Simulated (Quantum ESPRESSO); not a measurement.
A run of Quantum ESPRESSO 7.5:

File run.py:

```python
import numpy as np
from ase.calculators.espresso import Espresso, EspressoProfile
from ase import Atoms

atoms = Atoms(['Cu', 'Cl', 'Cl'],
              cell=[[-2.254859, 2.254859, 6.859903], [2.254859, -2.254859, 6.859903], [2.254859, 2.254859, -6.859903]],
              scaled_positions=[[0.0, 0.0, 0.0], [0.0, 0.5, 0.5], [0.5, 0.0, 0.5]],
              pbc=True)

input_data = {
    'control': {'calculation': 'scf', 'prefix': 'pwscf', 'outdir': './tmp', 'tprnfor': True, 'tstress': True, 'disk_io': 'nowf'},
    'system': {'ecutwfc': 55.0, 'ecutrho': 440.0, 'nbnd': 19, 'occupations': 'smearing', 'smearing': 'fd', 'degauss': 0.00367493},
    'electrons': {'conv_thr': 6e-10, 'electron_maxstep': 120, 'mixing_beta': 0.5},
}
pseudopotentials = {'Cl': 'cl_pbe_v1.4.uspp.F.UPF', 'Cu': 'Cu.paw.z_11.ld1.psl.v1.0.0-low.upf'}
profile = EspressoProfile(command='mpirun -n 2 pw.x -nk 2', pseudo_dir='pseudo')
dft = Espresso(profile=profile, input_data=input_data, pseudopotentials=pseudopotentials, kpts=(8, 8, 8), koffset=(0, 0, 0))
atoms.calc = dft

print(f'energy {atoms.get_potential_energy():.8f} eV')
print('forces (eV/A)')
print(np.round(atoms.get_forces(), 6))
print('stress (eV/A^3, Voigt)')
print(np.round(atoms.get_stress(), 8))
print(f'Fermi level {dft.get_fermi_level():.4f} eV')
```

Potentials or basis: SSSP 1.3 efficiency PBE.

Command:

```console
$ OMP_NUM_THREADS=1 python run.py
```

Hardware: 2 MPI ranks on Arm Neoverse V1, with other jobs on the host.

**Question.** How long does it take, and how much memory?

**Answer.** Wall time 3.9 min on 2 MPI ranks on Arm Neoverse V1, with other jobs on the host, peak memory 0.84 GiB a rank. Counts: scf iterations 12, k pools 2, bands 19, k points 59, g dense 146903.
